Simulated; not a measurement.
AlN (P6_3mc) from a database of computed structures, relaxed with r2SCAN: the symmetry is P6_3mc (No. 186, hexagonal); a = 3.107 Å, c = 4.979 Å in the conventional setting, 10.40 Å³ an atom. Al is surrounded by 4 N at 1.89–1.90 Å; N is surrounded by 4 Al at 1.89–1.90 Å. One-shot G0W0@PBE on a 6×6×4 mesh (contour deformation, no spin-orbit coupling), from a PBE gap of 4.232 eV over the mesh points (the G0W0 gap is direct on the mesh); the number N of bands summed and the screening cutoff rise together. (Simulation; spin polarisation is off.)

```csv
N,cutoff (eV),1000/N,G0W0 gap (eV)
132,120,7.576,5.832
316,220,3.165,5.947
```

**Lay a straight line in 1000/N through these rows.** The slope is -0.0261 eV per unit of 1000/N and the intercept 6.030 eV.

**Predict the gap at N = 574 (300 eV).** 6.030 + (-0.0261) × 1.742 = 5.985 eV; the run gives 5.968 eV, -0.017 eV from the line.

**With that run's result added, what limit do the last two rows suggest?** Their slope is (5.968 − 5.947)/(1.742 − 3.165) = -0.0148, which meets 1/N = 0 at 5.99 eV, against 6.030 eV from the first line. The slope flattens, so the first line overshoots; the k mesh isn't extrapolated.

Timing: 3 timed runs behind this (inputs of 4 atoms) took 6.9 to 23 s of wall time each, on one NVIDIA H100 GPU, with 4 threads of AMD EPYC 7R13 (Zen 3). The hosts were shared with other jobs. The program was a development build.
